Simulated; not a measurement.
**BTe28W14: course of a relaxation**

Level of theory: DFT PBE+D3(BJ), scalar-relativistic, plane waves, PAW. Run with 420 eV cutoff, 2×2×2 k-mesh, Gaussian smearing of 0.01 eV, collinear spin.

What was changed: B interstitial, charge +2, atoms relaxed at the host's cell.

Spin-orbit coupling is left out, which matters for the bands and energies of heavy elements. The starting moments were lost, and the run ended without a moment.

In a supercell of 43 atoms the defect feels its periodic images, and the cell reads as a metal on the mesh, so a level in the gap can't be told from a carrier in the bands.

Command:

```bash
dft run input.yaml --threads 4 --pin off --max-ram 10240MiB --backend cpu --events-out ev --progress --plain --runs-dir out
```

Input:

```yaml
crystal:
  lattice:
    - [1.749949204, -9.093002796, 0.0]
    - [6.999796816, 6.062001864, 0.0]
    - [0.0, 0.0, 13.7428122787]
  atoms:
    - { symbol: Te, position: [0.6666666667, 0.3333333333, 0.883755307] }
    - { symbol: Te, position: [0.2355558629, 0.1882048615, 0.8841323763], spin: 0.143 }
    - { symbol: Te, position: [0.8117951385, 0.0473510015, 0.8841323763], spin: 0.143 }
    - { symbol: Te, position: [0.5226920406, 0.6181579378, 0.8836181192] }
    - { symbol: Te, position: [0.0954658972, 0.4773079594, 0.8836181192] }
    - { symbol: Te, position: [0.3818420622, 0.9045341028, 0.8836181192] }
    - { symbol: Te, position: [0.9526489985, 0.7644441371, 0.8841323763], spin: 0.143 }
    - { symbol: Te, position: [0.9045341028, 0.5226920406, 0.1163818808] }
    - { symbol: Te, position: [0.4773079594, 0.3818420622, 0.1163818808] }
    - { symbol: Te, position: [0.0473510015, 0.2355558629, 0.1158676237], spin: 0.143 }
    - { symbol: Te, position: [0.7644441371, 0.8117951385, 0.1158676237], spin: 0.143 }
    - { symbol: Te, position: [0.3333333333, 0.6666666667, 0.116244693] }
    - { symbol: Te, position: [0.6181579378, 0.0954658972, 0.1163818808] }
    - { symbol: Te, position: [0.1882048615, 0.9526489985, 0.1158676237], spin: 0.143 }
    - { symbol: Te, position: [0.9048360931, 0.5237479935, 0.3826772962] }
    - { symbol: Te, position: [0.4762520065, 0.3810880996, 0.3826772962] }
    - { symbol: Te, position: [0.0479290789, 0.2383662761, 0.3818763045] }
    - { symbol: Te, position: [0.7616337239, 0.8095628028, 0.3818763045] }
    - { symbol: Te, position: [0.3333333333, 0.6666666667, 0.3831080918] }
    - { symbol: Te, position: [0.6189119004, 0.0951639069, 0.3826772962] }
    - { symbol: Te, position: [0.1904371972, 0.9520709211, 0.3818763045] }
    - { symbol: Te, position: [0.6666666667, 0.3333333333, 0.6168919082] }
    - { symbol: Te, position: [0.2383662761, 0.1904371972, 0.6181236955] }
    - { symbol: Te, position: [0.8095628028, 0.0479290789, 0.6181236955] }
    - { symbol: Te, position: [0.5237479935, 0.6189119004, 0.6173227038] }
    - { symbol: Te, position: [0.0951639069, 0.4762520065, 0.6173227038] }
    - { symbol: Te, position: [0.3810880996, 0.9048360931, 0.6173227038] }
    - { symbol: Te, position: [0.9520709211, 0.7616337239, 0.6181236955] }
    - { symbol: W, position: [0.6666666667, 0.3333333333, 0.2493341339] }
    - { symbol: W, position: [0.2390791379, 0.1910074108, 0.2490881248] }
    - { symbol: W, position: [0.8089925892, 0.0480717271, 0.2490881248] }
    - { symbol: W, position: [0.5221422699, 0.6180330116, 0.2496623915] }
    - { symbol: W, position: [0.0958907417, 0.4778577301, 0.2496623915] }
    - { symbol: W, position: [0.3819669884, 0.9041092583, 0.2496623915] }
    - { symbol: W, position: [0.9519282729, 0.7609208621, 0.2490881248] }
    - { symbol: W, position: [0.9041092583, 0.5221422699, 0.7503376085] }
    - { symbol: W, position: [0.4778577301, 0.3819669884, 0.7503376085] }
    - { symbol: W, position: [0.0480717271, 0.2390791379, 0.7509118752] }
    - { symbol: W, position: [0.7609208621, 0.8089925892, 0.7509118752] }
    - { symbol: W, position: [0.3333333333, 0.6666666667, 0.7506658661] }
    - { symbol: W, position: [0.6180330116, 0.0958907417, 0.7503376085] }
    - { symbol: W, position: [0.1910074108, 0.9519282729, 0.7509118752] }
    - { symbol: B, position: [0.0, 0.0, 0.0], spin: 0.143 }
  host:
    lattice:
      - [3.499898408, 0.0, 0.0]
      - [-1.749949204, 3.031000932, 0.0]
      - [0.0, 0.0, 13.7428122787]
    atoms:
      - { symbol: Te, position: [0.3333333333, 0.6666666667, 0.8828370351] }
      - { symbol: Te, position: [0.6666666667, 0.3333333333, 0.1171629649] }
      - { symbol: Te, position: [0.6666666667, 0.3333333333, 0.3828370351] }
      - { symbol: Te, position: [0.3333333333, 0.6666666667, 0.6171629649] }
      - { symbol: W, position: [0.3333333333, 0.6666666667, 0.25] }
      - { symbol: W, position: [0.6666666667, 0.3333333333, 0.75] }
total_charge: 2
basis:
  ecutwfc: 420
  xc_grid: 2
kpoints:
  mp_grid: { grid: [2, 2, 2], shift: [0.0, 0.0, 0.0] }
hamiltonian:
  xc: pbe
  dispersion: d3bj
scf:
  occupations: { method: gaussian, width: 0.01 }
output:
  forces: true
  stress: false
  eigenvalues: true
  populations: true
  charged_corrections:
    defect_position: [0.0, 0.0, 0.0]
    epsilon: [[20.4108, 0.0, 0.0], [0.0, 20.4108, 0.0], [0.0, 0.0, 11.9836]]
magnetization:
  spin_polarized: true
relax:
  adjacent_minimum: "off"
  f_tol: 0.025
  max_steps: 45
```

F is the free energy.

At step 2 the energy rises: a step can overshoot before the optimiser corrects it.

Steps:

```json
{"step": "1", "F − F(1) (eV)": "0.0000", "largest force component (eV/Å)": "0.116"}
{"step": "2", "F − F(1) (eV)": "0.0876", "largest force component (eV/Å)": "0.449"}
{"step": "3", "F − F(1) (eV)": "-0.0096", "largest force component (eV/Å)": "0.030"}
{"step": "4", "F − F(1) (eV)": "-0.0100", "largest force component (eV/Å)": "0.009"}
```

Relaxed structure:

```yaml
crystal:
  lattice:
    - [1.74995, -9.09300, 0.00000]
    - [6.99980, 6.06200, 0.00000]
    - [0.00000, 0.00000, 13.74281]
  atoms:
    - { symbol: Te, position: [0.66667, 0.33333, 0.88445] }
    - { symbol: Te, position: [0.23445, 0.18700, 0.88396] }
    - { symbol: Te, position: [0.81300, 0.04745, 0.88396] }
    - { symbol: Te, position: [0.52263, 0.61842, 0.88424] }
    - { symbol: Te, position: [0.09578, 0.47737, 0.88424] }
    - { symbol: Te, position: [0.38158, 0.90422, 0.88424] }
    - { symbol: Te, position: [0.95255, 0.76555, 0.88396] }
    - { symbol: Te, position: [0.90422, 0.52263, 0.11576] }
    - { symbol: Te, position: [0.47737, 0.38158, 0.11576] }
    - { symbol: Te, position: [0.04745, 0.23445, 0.11604] }
    - { symbol: Te, position: [0.76555, 0.81300, 0.11604] }
    - { symbol: Te, position: [0.33333, 0.66667, 0.11555] }
    - { symbol: Te, position: [0.61842, 0.09578, 0.11576] }
    - { symbol: Te, position: [0.18700, 0.95255, 0.11604] }
    - { symbol: Te, position: [0.90461, 0.52339, 0.38301] }
    - { symbol: Te, position: [0.47661, 0.38121, 0.38301] }
    - { symbol: Te, position: [0.04843, 0.23885, 0.38153] }
    - { symbol: Te, position: [0.76115, 0.80958, 0.38153] }
    - { symbol: Te, position: [0.33333, 0.66667, 0.38332] }
    - { symbol: Te, position: [0.61879, 0.09539, 0.38301] }
    - { symbol: Te, position: [0.19042, 0.95157, 0.38153] }
    - { symbol: Te, position: [0.66667, 0.33333, 0.61668] }
    - { symbol: Te, position: [0.23885, 0.19042, 0.61847] }
    - { symbol: Te, position: [0.80958, 0.04843, 0.61847] }
    - { symbol: Te, position: [0.52339, 0.61879, 0.61699] }
    - { symbol: Te, position: [0.09539, 0.47661, 0.61699] }
    - { symbol: Te, position: [0.38121, 0.90461, 0.61699] }
    - { symbol: Te, position: [0.95157, 0.76115, 0.61847] }
    - { symbol: W, position: [0.66667, 0.33333, 0.24923] }
    - { symbol: W, position: [0.24047, 0.19170, 0.24923] }
    - { symbol: W, position: [0.80830, 0.04877, 0.24923] }
    - { symbol: W, position: [0.52078, 0.61677, 0.24949] }
    - { symbol: W, position: [0.09600, 0.47922, 0.24949] }
    - { symbol: W, position: [0.38323, 0.90400, 0.24949] }
    - { symbol: W, position: [0.95123, 0.75953, 0.24923] }
    - { symbol: W, position: [0.90400, 0.52078, 0.75051] }
    - { symbol: W, position: [0.47922, 0.38323, 0.75051] }
    - { symbol: W, position: [0.04877, 0.24047, 0.75077] }
    - { symbol: W, position: [0.75953, 0.80830, 0.75077] }
    - { symbol: W, position: [0.33333, 0.66667, 0.75077] }
    - { symbol: W, position: [0.61677, 0.09600, 0.75051] }
    - { symbol: W, position: [0.19170, 0.95123, 0.75077] }
    - { symbol: B, position: [0.00000, 0.00000, 0.00000] }
```

The run converged. Time: 6.8 min on 4 threads of Intel(R) Xeon(R) Platinum 8488C (Sapphire Rapids) (shared host), peak memory 7.2 GiB.

The relaxation kept the symmetry at the defect while a level is partly filled, so a distortion that splits the level (Jahn–Teller) was held off and may lie lower. The cell is also small for a charged defect.